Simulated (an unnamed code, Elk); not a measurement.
Zr by two all-electron programs

```yaml
crystal:
  lattice:
    - [3.23923, 0.00000, 0.00000]
    - [-1.61962, 2.80526, 0.00000]
    - [0.00000, 0.00000, 5.17222]
  atoms:
    - { symbol: Zr, position: [0.33333, 0.66667, 0.25000] }
    - { symbol: Zr, position: [0.66667, 0.33333, 0.75000] }
```

Atom numbers follow the list: Zr1, Zr2.

Conventional cell: a = 3.239 Å, b = 3.239 Å, c = 5.172 Å, α = 90.00°, β = 90.00°, γ = 120.00°. Zr (atom 1) has 12 Zr at 3.19 to 3.24 Å as nearest neighbours.

The cell is the one relaxed in the Materials Project (mp-131), not relaxed further here; entries there can be hypothetical.

All numbers are computed: DFT, PBE, all-electron LAPW, scalar-relativistic (unnamed code); DFT, PBE, all-electron APW+lo, Dirac cores, scalar-relativistic bands (Elk 11.2.3 with local patches).

For LAPW: a Γ-centred 12×12×7 k mesh, Fermi–Dirac smearing of 0.05 eV, basis error target 1 meV/atom, no spin polarisation. Elk uses a Γ-centred 10×10×6 k mesh, Fermi–Dirac smearing of 0.0544 eV, R·Kmax = 8 on the mean sphere radius, lmax = 10.

Levels are in eV from the Fermi level of each run, named by the unnamed code's filling and matched by band index.

Problem. Give the gap or its absence and band levels at some symmetry points as each program finds them.

Solution. Gap: none: bands cross the Fermi level, a metal.
```csv
quantity,unnamed code,Elk,difference
"highest filled level at A (0.000, 0.000, 0.500)",-3.946,-3.942,+0.004
"lowest empty level at A (0.000, 0.000, 0.500)",0.030,0.041,+0.011
"third empty level at A (0.000, 0.000, 0.500)",0.770,0.787,+0.017
"third level below zero at H (0.333, 0.333, 0.500)",-1.263,-1.254,+0.009
"highest filled level at H (0.333, 0.333, 0.500)",-0.045,-0.033,+0.012
"lowest empty level at H (0.333, 0.333, 0.500)",2.014,2.034,+0.020
"highest filled level at Γ (0.000, 0.000, 0.000)",-3.009,-3.003,+0.006
"lowest empty level at Γ (0.000, 0.000, 0.000)",0.860,0.877,+0.017
"third empty level at Γ (0.000, 0.000, 0.000)",0.983,0.992,+0.009
```

Problem. How closely do the listed levels (all under 8 eV) agree, and where least?

Solution. On average within 12 meV; the largest difference is 20 meV, for the lowest empty level at H (0.333, 0.333, 0.500). Mesh, smearing or basis can differ between the runs, so the differences give a measure of numerical error and don't rank the programs.

Wall times with 2 atoms in the input: unnamed code, 25 s, on one thread (processor not recorded). The unnamed code was a development build.
